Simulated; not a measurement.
A series in volume scale on CdTe

Results calculated with an electronic-structure code, not measured. Free energy against uniform scaling of the volume at fixed shape and fractions; periodic cell, basis, potentials, k mesh and filling as listed.

The cell before it is scaled or strained (space group P6_3mc, No. 186):
```
CdTe
1.0
      4.6487     0.0000     0.0000
     -2.3243     4.0259     0.0000
      0.0000     0.0000     7.6277
Cd Te
2 2
Direct
  0.33333 0.66667 0.00036
  0.66667 0.33333 0.50036
  0.33333 0.66667 0.37464
  0.66667 0.33333 0.87464
```

Settings of every row: functional r2SCAN; dispersion none; potentials PAW; wave cutoff 600 eV; density cutoff 2400 eV; k mesh 6x6x4; k shift 0x0x0; occupations fixed; smearing width 0 eV; spin none.

Limits: no spin-orbit coupling, which can matter with elements this heavy; the cell comes from a prototype or a list of computed structures and needn't be the stable phase.

```csv
row,volume scale,V (Å³/atom),energy above lowest point (meV/atom)
1,0.9406,33.569,10.9
2,0.9703,34.629,?
3,1,35.688,0
4,1.0297,36.748,6.5
5,1.0594,37.808,19.3
```

Question: what energy above lowest point should row 2 give?

Worked fit of energy above lowest point. Take u = (V_r/V)^(2/3) − 1 with V_r = 36.218 Å³ an atom, which is twice the finite (Eulerian) strain; such expansions in the strain, on which the Birch-Murnaghan equation of state is built, carry the rest volume and the bulk modulus. The shown rows have u = 0.05194, 0.00988, -0.00964, -0.02824. Least squares give energy above lowest point = 2.37 − 330.9 × u + 9529 × u² meV/atom; a straight line predicts inner rows, each left out in turn, worse (root mean square 9.3 against 0.1 meV/atom). The rows lie off it by 0.0, 0.0, 0.1, 0.0. Its lowest point lies at u = 0.0174, or V = 35.29 Å³ an atom, and the curvature there gives the bulk modulus at fixed shape and fractions, B = (4/9)(1 + u)² E″(u)/V = 39.8 GPa. Letting shape and atoms relax would as a rule lower it, by much in layered, chain or molecular crystals. The withheld row has u = 0.03036, so the fit gives 2.37 − 330.9 × (0.03036) + 9529 × (0.03036)² = 1.1 meV/atom.

The calculation gave 1 meV/atom. The fit lies 0.1 meV/atom (10 % of the value, 0.52 % of the column's range) above it, one unit of the last digit.

Cost: 5 timed runs behind this (inputs of 4 atoms) needed 20 to 23 s of wall time each (median 22 s), on one thread of Arm Neoverse V1. The hosts were shared, and the program was a development build.
